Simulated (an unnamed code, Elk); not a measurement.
## Where the states of CdSe lie

```
Cd Se
1.0
     0.00000    3.07027    3.07027
     3.07027    0.00000    3.07027
     3.07027    3.07027    0.00000
Cd Se
1 1
Direct
  0.00000 0.00000 0.00000
  0.25000 0.25000 0.25000
```

The cell is the one relaxed in the Materials Project (mp-2691), not relaxed further here; entries there can be hypothetical.

The calculation used Elk 11.2.3 with local patches, DFT, PBE, all-electron APW+lo, Dirac cores, scalar-relativistic bands.

Numerical set-up: a Γ-centred 7×7×7 k mesh, Fermi–Dirac smearing of 0.0136 eV, R·Kmax = 8 on the mean sphere radius, lmax = 10, no spin polarisation; the unnamed code's LAPW agrees with Elk's plain run of this crystal within 0.15 eV in the gap (where the two part, Elk's levels and gaps are left out).

States per eV and cell, averaged over 0.6 eV, from -12.6 to 6.9 eV, with energies (bin centres) from the valence-band top; empty bins are left out. The partial columns, the largest 3 alone, are parts inside the muffin-tin spheres by angular momentum, or the part between the spheres (interstitial), summed over atoms of an element.

```csv
E (eV),total,Cd d,interstitial,Se p
-12.4,1.56,0.06,0.40,0.00
-11.8,1.90,0.10,0.47,0.00
-7.8,10.67,9.72,0.74,0.17
-7.2,6.57,6.02,0.39,0.03
-6.6,0.05,0.04,0.00,0.00
-4.3,0.44,0.01,0.21,0.12
-3.7,1.92,0.06,0.91,0.54
-3.1,0.60,0.03,0.27,0.17
-2.6,0.50,0.03,0.23,0.16
-2.0,1.77,0.08,0.84,0.70
-1.4,2.53,0.12,1.10,1.11
-0.8,2.08,0.13,0.83,1.00
-0.3,0.54,0.04,0.20,0.28
0.3,0.01,0.00,0.00,0.00
1.5,0.03,0.00,0.01,0.01
2.1,0.13,0.00,0.06,0.03
2.6,0.47,0.00,0.22,0.08
3.2,1.01,0.01,0.51,0.16
3.8,1.51,0.03,0.83,0.21
4.4,0.86,0.02,0.48,0.13
5.0,1.05,0.03,0.64,0.15
5.5,1.49,0.04,0.97,0.18
6.1,0.79,0.02,0.52,0.07
6.7,2.57,0.05,1.68,0.24
```

Q: Which of the resolved shells contributes most in the top eV of the valence band?

A: Se p, with 50 % of all states there; Cd d follows with 7 %.

Q: Where is the centre of the filled Cd d states between -15 eV and the top of the filled states?

A: -7.42 eV from the valence-band top.

Wall times with 2 atoms in the input: unnamed code, 41 s on one thread of Arm Neoverse V1. Some hosts were shared, so the times are rough. The unnamed code was a development build.
